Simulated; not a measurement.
**SrTa₂O₆: gradients before and after relaxing the atoms**

Start: a COD entry.

```cif
data_SrTa2O6
_symmetry_space_group_name_H-M 'Pnma'
_symmetry_Int_Tables_number 62
_cell_length_a 11.0130
_cell_length_b 7.6320
_cell_length_c 5.6210
_cell_angle_alpha 90.000
_cell_angle_beta 90.000
_cell_angle_gamma 90.000
loop_
_atom_site_label
_atom_site_type_symbol
_atom_site_symmetry_multiplicity
_atom_site_Wyckoff_symbol
_atom_site_fract_x
_atom_site_fract_y
_atom_site_fract_z
Sr Sr 4 c 0.9613 0.2500 0.4623
Ta Ta 8 d 0.1426 0.0042 0.0362
O13 O 4 c 0.3570 0.2500 0.4690
O17 O 8 d 0.2150 0.5490 0.3590
O25 O 8 d 0.9750 0.5330 0.2200
O33 O 4 c 0.3710 0.7500 0.6410
```

One atom of each set is listed.

The numbers come from a DFT calculation (PBE, plane waves and PAW, scalar-relativistic, 420 eV cutoff, Γ-centred 2×3×4 k-points, Fermi–Dirac smearing 0.02 eV).

The largest force at the start is 0.48 eV/Å. Relaxing the ions at fixed cell moves them by 0.052 Å at most (atom 16, O) and 0.029 Å rms.

| site | moved (Å) | first shell before | first shell after | V_zz before (10²¹ V/m²) | η before |
| --- | --- | --- | --- | --- | --- |
| Sr | 0.008 | 8 O at 2.53–2.68 Å | 8 O at 2.53–2.69 Å | 7.26 | 0.06 |
| Ta | 0.005 | 6 O at 1.89–2.13 Å | 6 O at 1.91–2.14 Å | -9.90 | 0.28 |
| O13 | 0.052 | 2 Ta at 1.98 Å, angle 158° | 2 Ta at 1.98 Å, angle 157° | -1.79 | 0.51 |
| O17 | 0.043 | 2 Ta at 1.89–2.02 Å, angle 140° | 2 Ta at 1.91–2.03 Å, angle 138° | -2.05 | 0.55 |
| O25 | 0.021 | 2 Ta at 1.95–2.13 Å, angle 102°; also 2 Sr at 2.53–2.56 Å | 2 Ta at 1.95–2.14 Å, angle 102°; also 2 Sr at 2.53–2.57 Å | -1.33 | 0.62 |
| O33 | 0.020 | 2 Ta at 1.97 Å, angle 144° | 2 Ta at 1.98 Å, angle 143° | 1.82 | 0.21 |

Problem. What are V_zz and η after the relaxation?

Solution. 

| site | V_zz after | η after | change of V_zz |
| --- | --- | --- | --- |
| Sr | 6.50 | 0.02 | -0.76 |
| Ta | -10.73 | 0.48 | -0.83 |
| O13 | -1.63 | 0.67 | +0.16 |
| O17 | -2.28 | 0.67 | -0.23 |
| O25 | -1.25 | 0.76 | +0.08 |
| O33 | 1.86 | 0.38 | +0.04 |

The largest change of V_zz is on Ta, from -9.90 to -10.73. In per cent, |V_zz| changes by -10 on Sr, +8 on Ta, -9 to +11 on O (all sites that start above 0.5). Where |V_zz| stays above 0.1, η moves most on Ta, from 0.28 to 0.48.

Without spin–orbit coupling the gradients at and beside Ta can be off by some per cent, at some sites by more. With these PAW files V_zz is typically within 2 to 3 % of all-electron values, but misses above 10 % occur on Ta.
Before: At this cell the PBE pressure is 6 GPa, so with PBE the cell would grow if it were relaxed.

Cost: of two timed runs behind this (inputs of 36 atoms), the shorter took 35 s of wall time and the longer 2.1 min, on one thread of AMD EPYC 9R45 (Zen 5). Launch command: `dft run input.yaml --threads 1 --pin off --max-ram 3072MiB --backend cpu --events-out ev --progress --plain --runs-dir out`. The hosts were shared with other jobs. The program was a development build.
